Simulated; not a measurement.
A run of the program is set up as follows.

The input input.yaml:

```yaml
crystal:
  lattice:
    - [0.0, 2.790765, 2.790765]
    - [2.790765, 0.0, 2.790765]
    - [2.790765, 2.790765, 0.0]
  atoms:
    - { symbol: Hg, position: [0.0, 0.0, 0.0] }
    - { symbol: S, position: [0.5, 0.5, 0.5] }
hamiltonian:
  xc: revpbe
  pseudopotentials: { kind: paw }
kpoints:
  mp_grid: { grid: [8, 8, 8] }
scf:
  occupations: { method: fermi_dirac, width: 0.05 }
output:
  forces: true
  stress: true
  write_density: true
  write_potential: true
  elf: true
  volumetric_format: npy
relax:
  f_tol: 0.01
  max_steps: 40
  cell: { stress_tol: 0.05 }
```

Potentials or basis: built-in PAW.

Command:

```bash
$ dft run input.yaml --threads 2 --pin off --max-ram 5632MiB --backend cpu --events-out ev --progress --plain --runs-dir out
```

(1) What does it give for the space group after relaxing (to 0.05 Å)?

(2) Estimate the relaxed cell.

## Answers

(1) Fm-3m (No. 225).

(2) a = 3.973 Å, b = 3.973 Å, c = 3.973 Å, α = 60.00°, β = 60.00°, γ = 60.00°.

The revPBE cell relaxation behind this (2 atoms in its input) needed 3 s of wall time on 2 threads of Arm Neoverse V2, with a peak memory of 0.31 GiB. The host was shared, and the program was a development build.
